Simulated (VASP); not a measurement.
# CsI (Pm-3m) in VASP: single point with r2SCAN

Aim: the single point of CsI with r2SCAN.

All numbers are computed with VASP 6.6.1; they aren't measurements. Logs are shortened: lines on timing, memory, paths and dates and some standing lists are left out, and cuts for length are marked.

**1. The cell of the first run**

It takes space group Pm-3m (No. 221, cubic). The conventional cell has a = 4.567 Å, b = 4.567 Å, c = 4.567 Å, α = 90.00°, β = 90.00°, γ = 90.00°. Cs (site symmetry m-3m) has 8 I at 3.95 Å and 6 Cs at 4.57 Å within 5.2 Å. I (site symmetry m-3m) has 8 Cs at 3.95 Å and 6 I at 4.57 Å within 5.2 Å.

**2. Single point, r2SCAN**

POSCAR reads:

```
CsI
1.0
    4.5667000000      0.0000000000      0.0000000000
    0.0000000000      4.5667000000      0.0000000000
    0.0000000000      0.0000000000      4.5667000000
Cs I
1 1
Direct
    0.0000000000      0.0000000000      0.0000000000
    0.5000000000      0.5000000000      0.5000000000
```

INCAR.step1 reads:

```
ALGO = Normal
EDIFF = 1E-4
ENCUT = 520
GGA = PE
ISMEAR = 0
LASPH = T
LCHARG = F
LREAL = F
LUSENCCL = F
LWAVE = T
NBANDS = 15
NELM = 60
PREC = Accurate
SIGMA = 0.01
```

INCAR.step2 reads:

```
ALGO = Normal
EDIFF = 1E-7
ENCUT = 520
ISIF = 2
ISMEAR = 0
ISTART = 1
LASPH = T
LCHARG = T
LELF = T
LMIXTAU = T
LREAL = F
LUSENCCL = F
LVHAR = T
LWAVE = F
METAGGA = R2SCAN
NBANDS = 15
NELM = 60
PREC = Accurate
SIGMA = 0.01
```

KPOINTS reads:

```
k-points
0
Gamma
  4 4 4
```

Potentials or basis: VASP PAW PBE potentials, release 64 (Cs_sv, I).

Run with:

```
$ cat potpaw_PBE.64/Cs_sv/POTCAR potpaw_PBE.64/I/POTCAR > POTCAR
$ cp INCAR.step1 INCAR
$ mpirun -np 1 vasp_std > vasp.out
$ cp INCAR.step2 INCAR
$ mpirun -np 1 vasp_std > vasp.out
```

OUTCAR:

```text
EDIFF = 1E-7
   ENCUT = 520
   ISIF = 2
   ISMEAR = 0
   ISTART = 1
   LASPH = T
   LREAL = F
   METAGGA = R2SCAN
   NELM = 60
   PREC = Accurate

 ion  position               nearest neighbor table
   1  0.000  0.000  0.000-
   2  0.500  0.500  0.500-

  LATTYP: Found a simple cubic cell.
 ALAT       =     4.5667000000

  Lattice vectors:

 A1 = (   4.5667000000,   0.0000000000,   0.0000000000)
 A2 = (   0.0000000000,   4.5667000000,   0.0000000000)
 A3 = (   0.0000000000,   0.0000000000,   4.5667000000)

Analysis of symmetry for initial positions (statically):
=====================================================================
 Subroutine PRICEL returns:
 Original cell was already a primitive cell.

 Routine SETGRP: Setting up the symmetry group for a
 simple cubic supercell.

 Subroutine GETGRP returns: Found 48 space group operations
 (whereof 48 operations were pure point group operations)
 out of a pool of 48 trial point group operations.

The static configuration has the point symmetry O_h .

Analysis of symmetry for dynamics (positions and initial velocities):
=====================================================================
 Subroutine PRICEL returns:
 Original cell was already a primitive cell.

 Routine SETGRP: Setting up the symmetry group for a
 simple cubic supercell.

 Subroutine GETGRP returns: Found 48 space group operations
 (whereof 48 operations were pure point group operations)
 out of a pool of 48 trial point group operations.

The dynamic configuration has the point symmetry O_h .

 Subroutine INISYM returns: Found 48 space group operations
 (whereof 48 operations are pure point group operations),
 and found     1 'primitive' translations

----------------------------------------------------------------------------------------

                                     Primitive cell

  volume of cell :      95.2374

  direct lattice vectors                    reciprocal lattice vectors
     4.566700000  0.000000000  0.000000000     0.218976504  0.000000000  0.000000000
     0.000000000  4.566700000  0.000000000     0.000000000  0.218976504  0.000000000
     0.000000000  0.000000000  4.566700000     0.000000000  0.000000000  0.218976504

  length of vectors
     4.566700000  4.566700000  4.566700000     0.218976504  0.218976504  0.218976504

  position of ions in fractional coordinates (direct lattice)
     0.000000000  0.000000000  0.000000000
     0.500000000  0.500000000  0.500000000

  ion indices of the primitive-cell ions
   primitive index   ion index
                 1           1
                 2           2

----------------------------------------------------------------------------------------

 KPOINTS: k-points

Automatic generation of k-mesh.
 Grid dimensions read from file:
 generate k-points for:    4    4    4

 Generating k-lattice:

  Cartesian coordinates                     Fractional coordinates (reciprocal lattice)
     0.054744126  0.000000000  0.000000000     0.250000000  0.000000000  0.000000000
     0.000000000  0.054744126  0.000000000     0.000000000  0.250000000  0.000000000
     0.000000000  0.000000000  0.054744126     0.000000000  0.000000000  0.250000000

  Length of vectors
     0.054744126  0.054744126  0.054744126

  Shift w.r.t. Gamma in fractional coordinates (k-lattice)
     0.000000000  0.000000000  0.000000000

 Subroutine IBZKPT returns following result:
 ===========================================

 Found     10 irreducible k-points:

 Following reciprocal coordinates:
            Coordinates               Weight
  0.000000  0.000000  0.000000      1.000000
  0.250000  0.000000  0.000000      6.000000
  0.500000  0.000000  0.000000      3.000000
  0.250000  0.250000  0.000000     12.000000
  0.500000  0.250000  0.000000     12.000000
  0.500000  0.500000  0.000000      3.000000
  0.250000  0.250000  0.250000      8.000000
  0.500000  0.250000  0.250000     12.000000
  0.500000  0.500000  0.250000      6.000000
  0.500000  0.500000  0.500000      1.000000
   k-points           NKPTS =     10   k-points in BZ     NKDIM =     10   number of bands    NBANDS=     15
   number of dos      NEDOS =    301   number of ions     NIONS =      2
   total plane-waves  NPLWV =  46656
   dimension x,y,z NGX =    36 NGY =   36 NGZ =   36
   dimension x,y,z NGXF=    72 NGYF=   72 NGZF=   72
   ions per type =               1   1
   NGX,Y,Z   is equivalent  to a cutoff of  13.11, 13.11, 13.11 a.u.
   NGXF,Y,Z  is equivalent  to a cutoff of  26.21, 26.21, 26.21 a.u.
 SYSTEM =  unknown system
   PREC   = accura    normal or accurate (medium, high low for compatibility)
   ISTART =      1    job   : 0-new  1-cont  2-samecut
   ICHARG =      0    charge: 1-file 2-atom 10-const
   ISPIN  =      1    spin polarized calculation?
   LNONCOLLINEAR =      F non collinear calculations
   LSORBIT =      F    spin-orbit coupling
   LASPH  =      T    aspherical Exc in radial PAW
   ENCUT  =  520.0 eV  38.22 Ry    6.18 a.u.   8.49  8.49  8.49*2*pi/ulx,y,z
   NELM   =     60;   NELMIN=  2; NELMDL=  0     # of ELM steps
   EDIFF  = 0.1E-06   stopping-criterion for ELM
   LREAL  =      F    real-space projection
   EDIFFG = 0.1E-05   stopping-criterion for IOM
   NSW    =      0    number of steps for IOM
   IBRION =     -1    ionic relax: 0-MD 1-quasi-New 2-CG
   NFREE  =      0    steps in history (QN), initial steepest desc. (CG)
   ISIF   =      2    stress and relaxation
   ISYM   =      2    0-nonsym 1-usesym 2-fastsym
   POTIM  = 0.5000    time-step for ionic-motion
   TEBEG  =    0.0;   TEEND  =   0.0 temperature during run
   PSTRESS=    0.0 pullay stress
   NELECT =      16.0000    total number of electrons
   NUPDOWN=      -1.0000    fix difference up-down
   EMIN   =  10.00;   EMAX   =-10.00  energy-range for DOS
   EFERMI =   0.00;   METHOD = LEGACY
   ISMEAR =     0;   SIGMA  =   0.01  broadening in eV -4-tet -1-fermi 0-gaus
   EFERMI_NEDOS =   21; number of points for ismear=-14 and -15
   IALGO  =     38    algorithm
   IMIX   =      4    mixing-type and parameters
     AMIX     =   0.40;   BMIX     =  1.00
     AMIX_MAG =   1.60;   BMIX_MAG =  1.00
  volume/ion in A,a.u.               =      47.62       321.35
  Fermi-wavevector in a.u.,A,eV,Ry     =   0.903328  1.707043 11.102385  0.816002
  Thomas-Fermi vector in A             =   2.026641
   LORBIT       =      0    0 simple, 1 ext, 2 COOP (PROOUT), +10 PAW based schemes
   METAGGA = R2SCAN    functional components
   LHFCALC =     F    Hartree Fock is set to
   AEXX    =    0.0000 exact exchange contribution
   IVDW    =     0    specifies the selected vdW correction
   LEPSILON=     F    determine dielectric tensor
   LRPA    =     F    only Hartree local field effects (RPA)
 non-spin polarized calculation
 Gauss-broadening in eV      SIGMA  =   0.01
  energy-cutoff  :      520.00
  volume of cell :       95.24
 maximum number of plane-waves:      2562
 NGX is ok and might be reduce to    36
   NGX = 17   NGY = 17   NGZ = 17

 number of electron      16.0000003 magnetization

 Free energy of the ion-electron system (eV)
  ---------------------------------------------------
  ext. energy  EPLUGINS =         0.00000000
  ---------------------------------------------------
  free energy    TOTEN  =       -53.11947317 eV

  energy without entropy =      -53.11947317  energy(sigma->0) =      -53.11947317

 E-fermi :   0.5833     XC(G=0):  -8.1212

 val. band max:        0.5140501049   @ k =   0.5000   0.5000   0.0000
 cond. band min:       5.1113438883   @ k =   0.0000   0.0000   0.0000
 fundamental gap:      4.5972937835
 Fermi energy:         0.5833433717

 k-point     1 :       0.0000    0.0000    0.0000
  band No.  band energies     occupation
      1     -20.4514      2.00000
      2     -10.4515      2.00000
      3      -6.7789      2.00000
      4      -6.7789      2.00000
      5      -6.7789      2.00000
      6       0.4259      2.00000
      7       0.4259      2.00000
      8       0.4259      2.00000
      9       5.1113      0.00000
     10       5.1234      0.00000
     11       5.1234      0.00000
     12       8.9126      0.00000
     13       8.9126      0.00000
     14       8.9126      0.00000
     15      11.2992      0.00000

 k-point     2 :       0.2500    0.0000    0.0000
  band No.  band energies     occupation
      1     -20.4384      2.00000
      2     -10.4582      2.00000
      3      -6.8476      2.00000
      4      -6.7469      2.00000
      5      -6.7469      2.00000
      6      -0.4093      2.00000
      7       0.3519      2.00000
      8       0.3519      2.00000
      9       5.5006      0.00000
     10       6.1467      0.00000
     11       6.4959      0.00000
     12       8.8137      0.00000
     13       8.8137      0.00000
     14       9.1963      0.00000
     15       9.3249      0.00000

 k-point     3 :       0.5000    0.0000    0.0000
  band No.  band energies     occupation
      1     -20.4252      2.00000
      2     -10.4683      2.00000
      3      -6.8996      2.00000
      4      -6.7143      2.00000
      5      -6.7143      2.00000
      6      -1.0392      2.00000
      7       0.2750      2.00000
      8       0.2750      2.00000
      9       6.1677      0.00000
     10       7.6620      0.00000
     11       7.8570      0.00000
     12       7.8632      0.00000
     13       9.0740      0.00000
     14       9.0740      0.00000
     15       9.6002      0.00000

 k-point     4 :       0.2500    0.2500    0.0000
  band No.  band energies     occupation
      1     -20.4260      2.00000
      2     -10.4155      2.00000
      3      -6.9664      2.00000
      4      -6.8129      2.00000
      5      -6.7212      2.00000
      6      -0.4244      2.00000
      7      -0.0449      2.00000
      8       0.3721      2.00000
      9       5.9980      0.00000
     10       6.3970      0.00000
     11       7.0907      0.00000
     12       7.8612      0.00000
     13       8.8484      0.00000
     14       9.1204      0.00000
     15       9.8838      0.00000

 k-point     5 :       0.5000    0.2500    0.0000
  band No.  band energies     occupation
      1     -20.4136      2.00000
      2     -10.3739      2.00000
      3      -7.0163      2.00000
      4      -6.9394      2.00000
      5      -6.6950      2.00000
      6      -0.7052      2.00000
      7      -0.0803      2.00000
      8       0.3895      2.00000
      9       5.9578      0.00000
     10       6.6476      0.00000
     11       7.8848      0.00000
     12       7.9402      0.00000
     13       8.0437      0.00000
     14       9.3779      0.00000
     15      10.2088      0.00000

 k-point     6 :       0.5000    0.5000    0.0000
  band No.  band energies     occupation
      1     -20.4019      2.00000
      2     -10.2709      2.00000
      3      -7.1451      2.00000
      4      -7.1451      2.00000
      5      -6.6755      2.00000
      6      -0.3628      2.00000
      7      -0.3628      2.00000
      8       0.5141      2.00000
      9       5.2683      0.00000
     10       6.0301      0.00000
     11       7.1832      0.00000
     12       7.1832      0.00000
     13      10.7405      0.00000
     14      10.7685      0.00000
     15      10.9707      0.00000

 k-point     7 :       0.2500    0.2500    0.2500
  band No.  band energies     occupation
      1     -20.4142      2.00000
      2     -10.3569      2.00000
      3      -6.9222      2.00000
      4      -6.9222      2.00000
      5      -6.8347      2.00000
      6      -0.2051      2.00000
      7      -0.1846      2.00000
      8      -0.1846      2.00000
      9       6.9855      0.00000
     10       6.9855      0.00000
     11       7.4117      0.00000
     12       7.4467      0.00000
     13       8.1166      0.00000
     14       8.1166      0.00000
     15      11.4880      0.00000

 k-point     8 :       0.5000    0.2500    0.2500
  band No.  band energies     occupation
      1     -20.4023      2.00000
      2     -10.2969      2.00000
      3      -7.0486      2.00000
      4      -6.9218      2.00000
      5      -6.8767      2.00000
      6      -0.6322      2.00000
      7      -0.3258      2.00000
      8       0.0252      2.00000
      9       6.5998      0.00000
     10       6.9458      0.00000
     11       6.9700      0.00000
     12       8.4877      0.00000
     13       9.0327      0.00000
     14       9.1599      0.00000
     15      10.9919      0.00000

 k-point     9 :       0.5000    0.5000    0.2500
  band No.  band energies     occupation
      1     -20.3910      2.00000
      2     -10.2151      2.00000
      3      -7.0889      2.00000
      4      -7.0889      2.00000
      5      -6.8584      2.00000
      6      -0.5876      2.00000
      7      -0.5876      2.00000
      8      -0.2329      2.00000
      9       6.4093      0.00000
     10       7.5132      0.00000
     11       7.5132      0.00000
     12       7.5253      0.00000
     13      10.2273      0.00000
     14      10.2273      0.00000
     15      10.8179      0.00000

 k-point    10 :       0.5000    0.5000    0.5000
  band No.  band energies     occupation
      1     -20.3800      2.00000
      2     -10.1572      2.00000
      3      -7.0305      2.00000
      4      -7.0305      2.00000
      5      -7.0305      2.00000
      6      -0.8056      2.00000
      7      -0.8056      2.00000
      8      -0.8056      2.00000
      9       8.2606      0.00000
     10       8.2606      0.00000
     11       8.2606      0.00000
     12       9.0418      0.00000
     13       9.0418      0.00000
     14       9.0418      0.00000
     15      10.9036      0.00000

------------------------ aborting loop because EDIFF is reached ----------------------------------------

  FORCE on cell =-STRESS in cart. coord.  units (eV):
  Direction    XX          YY          ZZ          XY          YZ          ZX
  --------------------------------------------------------------------------------------
  -------------------------------------------------------------------------------------
  Total        0.2550219      0.2550219      0.2550219      0.0000000      0.0000000      0.0000000
  in kB        4.2902311      4.2902311      4.2902311      0.0000000      0.0000000      0.0000000
  external PRESSURE =       4.2902311 kB  Pullay stress =       0.0000000 kB

 VOLUME and BASIS-vectors are now :
 -----------------------------------------------------------------------------
  energy-cutoff  :      520.00
  volume of cell :       95.24
      direct lattice vectors                 reciprocal lattice vectors
     4.566700000  0.000000000  0.000000000     0.218976504  0.000000000  0.000000000
     0.000000000  4.566700000  0.000000000     0.000000000  0.218976504  0.000000000
     0.000000000  0.000000000  4.566700000     0.000000000  0.000000000  0.218976504

 POSITION                                       TOTAL-FORCE (eV/Angst)
 -----------------------------------------------------------------------------------
      0.00000      0.00000      0.00000         0.000000      0.000000      0.000000
      2.28335      2.28335      2.28335         0.000000      0.000000      0.000000
 -----------------------------------------------------------------------------------
    total drift:                               -0.000000      0.000000      0.000000

  FREE ENERGIE OF THE ION-ELECTRON SYSTEM (eV)
  ---------------------------------------------------
  free  energy   TOTEN  =       -53.1194731659 eV

  energy  without entropy=      -53.1194731659  energy(sigma->0) =      -53.11947317
```

Run time: 36 s. Hardware: 1 × NVIDIA H100 80GB with 1 thread of AMD EPYC 7R13 (Zen 3), shared host; peak memory 1.3 GiB.

Results:

```yaml
Free_energy: -53.1195 eV
Pressure: 0.4 GPa
Band_gap_on_the_k_mesh: 4.60 eV (least direct gap 4.69 eV)
```

Levels at points of the mesh, in eV from the valence-band top:
| k point | band 4 | band 5 | band 6 | band 7 | band 8 | band 9 | band 10 | band 11 | band 12 | band 13 |
| --- | --- | --- | --- | --- | --- | --- | --- | --- | --- | --- |
| (0.00, 0.00, 0.00) | -7.29 | -7.29 | -0.09 | -0.09 | -0.09 | 4.60 | 4.61 | 4.61 | 8.40 | 8.40 |
| (0.50, 0.00, 0.00) | -7.23 | -7.23 | -1.55 | -0.24 | -0.24 | 5.65 | 7.15 | 7.34 | 7.35 | 8.56 |
| (0.50, 0.50, 0.00) | -7.66 | -7.19 | -0.88 | -0.88 | 0.00 | 4.75 | 5.52 | 6.67 | 6.67 | 10.23 |
| (0.50, 0.50, 0.50) | -7.54 | -7.54 | -1.32 | -1.32 | -1.32 | 7.75 | 7.75 | 7.75 | 8.53 | 8.53 |

Caveat: the PAW data sets were made with another functional, which shifts forces and pressure a little; spin-orbit coupling is left out, which moves the levels of the heavy elements. r2SCAN opens gaps a little over a GGA but as a rule still falls short of measured ones.
